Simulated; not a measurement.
# SO2 with vanadium replacing S — gradients around a point defect

Defect: vanadium replacing S, cell charge +1, 48 atoms; a supercell of SO2 (space group Aea2) built from a structure deposited in the COD, with the ions relaxed around the defect (PBE).

Space group C2 (No. 5); a = 11.8800, b = 12.2800, c = 12.1400 Å.

```csv
site,Wyckoff,site symmetry,x,y,z
V,2a,2,0.0000,0.0836,0.0000
S2,4c,1,0.7333,0.7341,0.0037
S4,2a,2,0.0000,0.5055,0.0000
S5,2b,2,0.0000,0.9865,0.5000
S6,4c,1,0.7482,0.7458,0.4998
S8,2b,2,0.0000,0.5097,0.5000
S9,4c,1,0.0209,0.7543,0.7602
S10,4c,1,0.7563,0.4897,0.7467
S11,4c,1,0.2562,0.4871,0.7592
S12,4c,1,0.0086,0.2584,0.7195
O17,4c,1,0.8017,0.6703,0.9300
O18,4c,1,0.5471,0.5055,0.9055
O19,4c,1,0.0867,0.4440,0.9426
O20,4c,1,0.8689,0.1774,0.9525
O21,4c,1,0.8290,0.6869,0.4320
O22,4c,1,0.5726,0.4247,0.4262
O23,4c,1,0.0773,0.4470,0.4317
O24,4c,1,0.8183,0.1805,0.4234
O33,4c,1,0.1016,0.7065,0.8378
O34,4c,1,0.8314,0.4234,0.8142
O35,4c,1,0.3193,0.4144,0.8312
O36,4c,1,0.0627,0.2299,0.8237
O37,4c,1,0.0575,0.6790,0.2909
O38,4c,1,0.8186,0.4378,0.3215
O39,4c,1,0.3220,0.4316,0.3243
O40,4c,1,0.0790,0.1848,0.3191
```

One atom of each set is listed; the run and its k-mesh use a cell of 48 atoms with edges of 12.14, 8.54, 8.54 Å.

Computed with an electronic-structure code: DFT, PBE, plane waves and PAW, scalar-relativistic, 420 eV cutoff, Γ-centred 2×2×2 k-points, Fermi–Dirac smearing 0.01 eV, cell charge +1.

V_zz is the principal component of the electric field gradient with the largest magnitude, η = (V_xx − V_yy)/V_zz and C_Q = eQV_zz/h.

Moments used: Q(51V) = -52.00 mb; Q(17O) = -25.58 mb; Q(33S) = -69.40 mb.

The last gradient column comes from a run on the pure host: its own cell of 6 atoms at the same lattice, PBE, 6×8×8 k-points, ions relaxed with PBE. Small differences can come from the two k-meshes.

Problem. List the sites by distance from the defect with their parameters.

Solution. The run is not spin-polarised.

```csv
site,atoms alike,distance (Å),to the next image (Å),V_zz (10²¹ V/m²),η,C_Q (MHz),V_zz (η) in the pure host
V,1,0.00,8.54,-10.51,0.56,13.2,S -15.63 (0.62)
O18,2,1.60,7.56,-6.68,0.78,4.13,-10.93 (0.06)
O20,2,2.02,6.66,-10.00,0.72,6.19,-10.93 (0.06)
O36,2,2.89,7.10,-10.68,0.08,6.61,-10.93 (0.06)
S2,2,3.33,5.33,-17.53,0.42,29.4,-15.63 (0.62)
O35,2,3.62,5.92,-10.94,0.08,6.77,-10.93 (0.06)
O17,2,3.83,5.66,-11.41,0.22,7.06,-10.93 (0.06)
S12,2,4.03,7.85,-16.04,0.61,26.9,-15.63 (0.62)
O40,2,4.18,8.00,-10.84,0.07,6.70,-10.93 (0.06)
S11,2,4.28,6.51,-15.36,0.64,25.8,-15.63 (0.62)
S10,2,4.48,6.54,-15.72,0.63,26.4,-15.63 (0.62)
O19,2,4.60,5.25,-10.92,0.09,6.75,-10.93 (0.06)
O23,2,6.94,7.45,-10.80,0.04,6.68,-10.93 (0.06)
S8,1,8.01,8.01,-15.72,0.61,26.4,-15.63 (0.62)
```

The nearest sites are listed, then the nearest (where missing) and the farthest of each element: 14 of 26 sites, with |V_zz| up to 15.70 on the others.

Against the pure host, among the host's own atoms, the gradient tensor moves most on S12 at 4.03 Å, by 15.95 along its most changed direction (V_zz from -15.63 to -16.04); on S8, the farthest listed (8.01 Å), it moves by 0.21.

The impurity has 4 O at 1.60–2.02 Å; also 2 O at 2.89 Å. It stands 1.0 Å off the host's site.

The defect repeats with the cell of 48 atoms, so it feels its images. O23 and S8 lie about as near to a second image as to the first, so V_zz and η there (zeros too) aren't those beside a lone defect. The relaxation keeps the site symmetry 2 of the start, so the impurity can move only along its axis; a start off the site could end lower. A uniform background compensates the cell's charge.

Of two timed runs behind this (inputs of 6 to 48 atoms), the shorter needed 2.2 min of wall time and the longer 28 min, on one thread of Arm Neoverse V1. Launch command: `dft run input.yaml --threads 1 --pin off --max-ram 3072MiB --backend cpu --events-out ev --progress --plain --runs-dir out`. The machines were shared with other jobs. The program was a development build.
